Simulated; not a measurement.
Crystal: Cd2SeS.

```
Cd Se S
1.0
     4.29765    0.00000    0.00000
    -2.14883    3.72188    0.00000
     0.00000    0.00000    7.00787
Cd Se S
2 1 1
Direct
  0.33333 0.66667 0.00964
  0.00000 0.00000 0.49023
  0.33333 0.66667 0.62575
  0.00000 0.00000 0.12238
```

The cell comes from a database or a generator and needn't be the stable form of this composition.

Base run:

| Quantity | Value |
| --- | --- |
| Program | unnamed code |
| Functional | LDA |
| Potentials or basis | all-electron LAPW, scalar-relativistic |
| Cutoff | 246 eV |
| Density cutoff | 984 eV |
| Basis error allowed | 0.002 eV/atom |
| k mesh | 7 × 7 × 4 |
| Occupations | fermi-dirac, width 0.05 eV |
| Spin | no spin polarisation |

Its results: band gap on the k mesh 0.41 eV, direct; pressure -4.8 GPa; largest force 0.023 eV/Å.

Problem. The run is repeated on the same cell with these changes: functional from LDA to r2SCAN. What comes out?

Solution. Band gap on the k mesh 1.15 eV, direct; pressure -1.7 GPa; largest force 0.025 eV/Å.

r2SCAN gives the wider gap, since meta-GGAs in the generalised Kohn-Sham scheme recover part of the derivative discontinuity.

Not every run made on this cell is shown here.

Wall-clock times with 4 atoms in the input: LDA band structure, 28 s; r2SCAN band structure, 37 s. They ran on 2 threads of Intel Xeon Platinum 8488C (Sapphire Rapids). Each time covers all that its run computed. The hosts were shared, so the times are rough. The program was a development build.
